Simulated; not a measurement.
Runs of the program on CrTe2. Symmetry: P-3m1, No. 164, trigonal system. The conventional cell has a = 3.863 Å, b = 3.863 Å, c = 6.200 Å, α = 90.00°, β = 90.00°, γ = 120.00°. Te (site symmetry 3m) is surrounded by 3 Cr at 2.71 Å. Cr (site symmetry -3m) is surrounded by 6 Te at 2.71 Å. The cell is a database's computed one.

```csv
task,level,cell,smearing,gap on the mesh (eV),pressure (GPa),moment (μB),relaxed volume (Å³/atom),largest force (eV/Å)
single point,PBE,as given,gaussian 0.026 eV,none,-0.5,2.56,-,0.06
single point,PBE,as given,gaussian 0.023 eV,none,-0.5,2.56,-,0.06
single point,PBE,as given,gaussian 0.028 eV,none,-0.5,2.56,-,0.06
single point,PBE,as given,gaussian 0.027 eV,none,-0.5,2.56,-,0.06
single point,PBE,as given,gaussian 0.025 eV,none,-0.5,2.56,-,0.06
relaxation of cell and atoms,PBE+D3(BJ),relaxed,fermi-dirac 0.05 eV,none,0.0,2.42,(a),-
relaxation of cell and atoms,PBE+D4,relaxed,fermi-dirac 0.05 eV,-,0.0,2.42,24.26,-
single point,PBE,as given,gaussian 0.024 eV,none,-0.5,2.56,-,0.06
```

Alike in all rows: potentials or basis built-in PAW; spin collinear, ferromagnetic start; k mesh 8 × 8 × 5; cutoff (eV) 420.

Problem. Estimate the missing entries.

Solution. (a) 24.10.

Caveats: a cell with one magnetic atom can't hold antiferromagnetic order, which such compounds often take; this functional lacks dispersion, which binds the layers, so the pressure and a relaxed spacing across them are unreliable (some runs); the plane-wave basis is chosen anew once the cell has moved, so the energies of steps on either side of that aren't comparable (some runs).

A k mesh can miss the band edges, and the runs leave out spin-orbit coupling on Te.

A gap of «none» marks a metal or a gap under the smearing width.

Wall-clock times with 3 atoms in the input: PBE single point (6 runs), 5.2 to 6.1 s each; PBE+D4 cell relaxation, 27 s; PBE+D3(BJ) cell relaxation, 29 s. They ran on 2 threads of Intel Xeon Platinum 8488C (Sapphire Rapids). Launch command: `dft run input.yaml --threads 2 --pin off --max-ram 5632MiB --backend cpu --events-out ev --progress --plain --runs-dir out`. The times give a sense of scale, and aren't a controlled comparison. The hosts were shared, so the times are rough. The program was a development build.
